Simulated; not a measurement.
I need a Delta-SCF excitation of SnTePbSe, space group P4/mmm. Use the Python package of the program (0.2.0). Level of theory (first run): PBEsol, PAW, cutoff 550 eV, 1×1×1 k-points, Fermi-Dirac smearing of 0.01 eV.

```xyz
4
Lattice="4.4897 0.0000 0.0000 0.0000 4.4897 0.0000 0.0000 0.0000 6.3347" Properties=species:S:1:pos:R:3 pbc="T T T"
Sn    2.2448    2.2448    3.1673
Te    2.2448    2.2448    0.0000
Pb    0.0000    0.0000    0.0000
Se    0.0000    0.0000    3.1673
```

`dscf_sntepbse.py`
```python
"""Delta-SCF excitation at one k-point of SnTePbSe."""

import dft as az


def main() -> None:
    lattice = az.Lattice.of(
        (4.489664, 0.0, 0.0),
        (0.0, 4.489664, 0.0),
        (0.0, 0.0, 6.334665),
    )
    sites = [
        ("Sn", (0.5, 0.5, 0.5)),
        ("Te", (0.5, 0.5, 0.0)),
        ("Pb", (0.0, 0.0, 0.0)),
        ("Se", (0.0, 0.0, 0.5)),
    ]
    structure = az.Crystal(lattice=lattice)
    for symbol, position in sites:
        structure = structure.atom(symbol, position)

    ground = (
        structure.calculation()
        .functional("PBEsol")
        .basis(550)
        .kpoints(1, 1, 1)
        .occupations("fermi_dirac", width=0.01)
        .scf(extra_bands=6)
        .band_table()
    )
    excited = ground.excitation(hole_k=0, hole_band="v1", hole_track="overlap", particle_k=0, particle_band="c1", particle_track="overlap")
    low, high = ground.run(threads=1).report, excited.run(threads=1).report
    share = low["kweights"][0]
    top = round(low["n_electrons"] / 2)
    print("Kohn-Sham gap at the first k-point:", round(low["eigenvalues_ev"][0][top] - low["eigenvalues_ev"][0][top - 1], 3), "eV")
    print("energy difference per cell:", round(high["lagrangian_ev"] - low["lagrangian_ev"], 4), "eV; weight of the point", round(share, 4))
    print("per electron moved:", round((high["lagrangian_ev"] - low["lagrangian_ev"]) / share, 3), "eV")


if __name__ == "__main__":
    main()
```

Running `python dscf_sntepbse.py` prints:
```text
Kohn-Sham gap at the first k-point: 4.884 eV
energy difference per cell: 5.0812 eV; weight of the point 1.0
per electron moved: 5.081 eV
```

Caveats:
- Spin-orbit coupling, left out here, can change this gap by several tenths of an eV, and inverted bands can meet off the mesh.
- The computed bands are complete only to about 4.2 eV above the Fermi level.
- Energy and stress may still move on a finer k-point mesh.
- The structure comes from a database of computed cells and needn't be a stable or known phase.
- Gaps and levels are Kohn-Sham values on a finite set of k-points, without spin-orbit coupling.
- One k-point of a small cell stands for a dense array of excitations, so this isn't the optical gap of the solid.
- The whole script took 4 s on 1 thread of Arm Neoverse V1 (shared host), peak memory 0.44 GiB.

(Lines on the test bed's own set-up are left out of the output.)
